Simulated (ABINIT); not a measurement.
Runs of ABINIT 10.8.3 (patched build) on CsI. The structure is cubic, space group Pm-3m (No. 221). The conventional cell has a = 4.567 Å, b = 4.567 Å, c = 4.567 Å, α = 90.00°, β = 90.00°, γ = 90.00°. Cs (site symmetry m-3m) has 8 I at 3.95 Å as nearest neighbours. Around I (site symmetry m-3m) lie 8 Cs at 3.95 Å. 

| task | level | potentials or basis | k mesh | cutoff (eV) | fine-grid cutoff | gap on the mesh (eV) | pressure (GPa) |
| --- | --- | --- | --- | --- | --- | --- | --- |
| band structure | LDA | JTH PAW LDA v2.0 | 6 × 6 × 6 | 544 | 1088.46 eV | 3.51 | - |
| band structure | PBEsol | JTH PAW PBE v2.0 | 6 × 6 × 6 | 544 | 1088.46 eV | 3.70 | -0.5 |
| single point | LDA | JTH PAW LDA v2.0 | 5 × 5 × 5 | 544 | 1088.46 eV | 3.56 | - |
| band structure | PBEsol | PseudoDojo NC SR PBEsol v0.4.1 standard | 6 × 6 × 6 | 952 | - | (a) | -0.5 |

Alike in all rows: no spin polarisation; cell as given; smearing fermi-dirac 0.05 eV.

Q: Fill in the values left out.

A: (a) 3.71.

Caveats: spin-orbit coupling is left out, which moves the levels of the heavy elements; the PAW data sets were made with another functional, which shifts forces and pressure a little (some runs); an odd mesh through Γ misses points on the zone boundary, where band edges often lie (some runs).

A k mesh can miss the band edges, and the runs leave out spin-orbit coupling on Cs, I.

Runs at the PBE level aren't shown here.

Wall times with 2 atoms in the input: LDA single point, 8.5 s; LDA band structure, 21 s; PBEsol band structure (2 runs), 24 s to 2.8 min each. They ran on one thread of Arm Neoverse V1 or Intel Xeon 6975P-C (Granite Rapids). Launch command: `abinit run.abi > log 2>&1`. Each time covers all that its run computed. The hosts were shared with other jobs.
